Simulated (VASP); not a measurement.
Input of a VASP 6.6.1 run:

Contents of run.py:

```python
from ase.calculators.vasp import Vasp
from ase.dft.dos import DOS
from ase.io import read

atoms = read('Li4HN.cif', primitive_cell=True, subtrans_included=False)
calc = Vasp(
    directory='calc',
    pp='PBE',
    setups='recommended',
    prec='Accurate',
    encut=520,
    ediff=1e-06,
    ismear=-5,
    sigma=0.05,
    lreal=False,
    lasph=True,
    nelm=100,
    algo='Fast',
    isif=2,
    lwave=False,
    lcharg=False,
    gga='91',
    ivdw=12,
    vdw_s6=1.0,
    vdw_s8=1.9598,
    vdw_a1=0.6319,
    vdw_a2=4.5718,
    lorbit=11,
    kpts=[8, 8, 8],
    gamma=True,
)
atoms.calc = calc

print('energy (eV):', atoms.get_potential_energy())
print('free energy (eV):', atoms.get_potential_energy(force_consistent=True))
print('forces (eV/A):')
print(atoms.get_forces())
print('stress (eV/A^3, Voigt):', atoms.get_stress())
print('Fermi level (eV):', calc.get_fermi_level())
dos = DOS(calc, width=0.2, window=(-10, 10), npts=201)
print('E - E_F (eV), DOS (1/eV)')
for e, g in zip(dos.get_energies(), dos.get_dos()):
    print(f'{e:8.3f} {g:10.4f}')
```

Li4HN.cif

```cif
data_Li4HN
_cell_length_a 4.87650000
_cell_length_b 4.87650000
_cell_length_c 9.87690000
_cell_angle_alpha 90.00000000
_cell_angle_beta 90.00000000
_cell_angle_gamma 90.00000000
_space_group_name_H-M_alt 'I4_1/a'
_space_group_name_Hall 'I 4bw -1bw'
_space_group_IT_number 88
loop_
_space_group_symop_operation_xyz
'x,y,z'
'-y,x+1/2,z+1/4'
'-x+1/2,-y+1/2,z+1/2'
'y+1/2,-x,z+3/4'
'-x,-y+1/2,-z+1/4'
'y,-x,-z'
'x+1/2,y,-z+3/4'
'-y+1/2,x+1/2,-z+1/2'
'x+1/2,y+1/2,z+1/2'
'-y+1/2,x,z+3/4'
'-x,-y,z'
'y,-x+1/2,z+1/4'
'-x+1/2,-y,-z+3/4'
'y+1/2,-x+1/2,-z+1/2'
'x,y+1/2,-z+1/4'
'-y,x,-z'
loop_
_atom_site_label
_atom_site_type_symbol
_atom_site_symmetry_multiplicity
_atom_site_Wyckoff_symbol
_atom_site_fract_x
_atom_site_fract_y
_atom_site_fract_z
_atom_site_occupancy
N1 N 4 a 0.0000000000 0.0000000000 0.0000000000 1
Li1 Li 16 f 0.2056000000 0.6940000000 0.0931000000 1
H1 H 4 b 0.5000000000 0.5000000000 0.0000000000 1
```

Potentials or basis: VASP PAW PBE potentials, release 64 (Li_sv, N, H).

The run is started by

```console
$ python run.py
```

(1) What does it give for the dispersion energy per atom?

(2) Estimate the largest force.

Results:

(1) -0.154 eV.

(2) 0.077 eV/Å.

Caveat: the PAW data sets were made with another functional, which shifts forces and pressure a little.

Time and hardware: the VASP run behind this (12 atoms in its input) took 7.3 min on one MPI rank of Intel Xeon 6975P-C (Granite Rapids). The host was shared with other jobs, which can slow a run.
